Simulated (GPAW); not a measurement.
Runs of GPAW 26.7.0 on SnS. The structure is cubic, space group Fm-3m (No. 225). Conventional cell: a = 5.800 Å, b = 5.800 Å, c = 5.800 Å, α = 90.00°, β = 90.00°, γ = 90.00°. Sn (site symmetry m-3m) has 6 S at 2.90 Å as nearest neighbours. Around S (site symmetry m-3m) lie 6 Sn at 2.90 Å. Measurements of this composition are mostly on another form, of space group No. 62.

```tsv
task	level	potentials or basis	spin	cell	k mesh	cutoff (eV)	smearing	mesh off Gamma	maxiter	band path	band points	data set	other keys	mesh quality	gap on the mesh (eV)	pressure (GPa)	largest force (eV/Å)
band structure	PBE+D3	GPAW PAW data sets (gpaw-data 1.2.1), newer versions, pw	off	as given	8 × 8 × 8	450	fermi-dirac 0.05 eV	yes	50	GXWKGLUWLK,UX	80	S v3	several, not listed	not flagged	0.38	(a)	-
density of states	SCAN+D3(BJ)	GPAW PAW data sets (gpaw-data 1.2.1), pw	collinear, ferromagnetic start	volume scaled by 1.25	6 × 6 × 6	600	fermi-dirac 0.05 eV	-	100	-	-	-	several, not listed	not flagged	0.38	-8.1	-
single point	LDA	the program's PAW data sets (release 1.2.1) made for this functional, pw	off	as given	7 × 7 × 7	450	fermi-dirac 0.01 eV	-	150	-	-	-	-	not flagged	-	-4.6	-
band structure	revPBE+D3	the program's PAW data sets (release 1.2.1) made for this functional, pw	SOC, no magnetisation	atoms moved at random, drawn with an rms of 0.15 Å	6 × 6 × 6	600	fermi-dirac 0.05 eV	-	150	GXWKGLUWLK,UX	60	-	-	not flagged	-	0.2	0.01
relaxation of cell and atoms	SCAN	GPAW PAW data sets (gpaw-data 1.2.1), newer versions, pw	off	relaxed to 20 GPa	6 × 6 × 6	600	fermi-dirac 0.05 eV	-	150	-	-	S v3	-	not flagged	1.11	19.9	-
single point	BP86+D3(BJ)	PAW data sets generated in the run's folder for this functional, pw	off	atoms moved at random, drawn with an rms of 0.1 Å	6 × 6 × 6	600	fermi-dirac 0.05 eV	-	100	-	-	-	several, not listed	not flagged	0.54	-3.4	0.02
```

Task: Fill in the values left out.

Result: (a) -0.8.

Caveats: spin-orbit coupling is left out, which moves the levels of the heavy elements (some runs); the cutoff is short for stress and forces, so pressures can be off by a GPa or more (some runs); the PAW data sets were made with another functional, which shifts forces and pressure a little (some runs); the mesh misses the band edges, which the band path finds closer together (some runs); spin-orbit coupling was added after a scalar SCF, so levels and gaps hold it while energy, forces, pressure and moments don't (some runs); this program's spin-orbit splittings come out too wide for heavy elements (some runs); the real-space grid changes only in steps as the cell moves (some runs).

A k mesh can miss the band edges, and rows without SOC leave out spin-orbit coupling on Sn.

Time and hardware: 6 timed runs behind this (inputs of 2 atoms) needed 7.7 s to 3.7 min of wall time each (median 54 s), on one thread of Intel Xeon 6975P-C (Granite Rapids) or Intel Xeon Platinum 8488C (Sapphire Rapids). For example: LDA single point, 7.7 s; PBE+D3 band structure, 31 s; revPBE+D3 band structure with spin-orbit coupling, 47 s; BP86+D3(BJ) single point, 61 s; SCAN cell relaxation, 3.7 min. Each time covers all that its run computed. The hosts were shared with other jobs, which can slow a run.
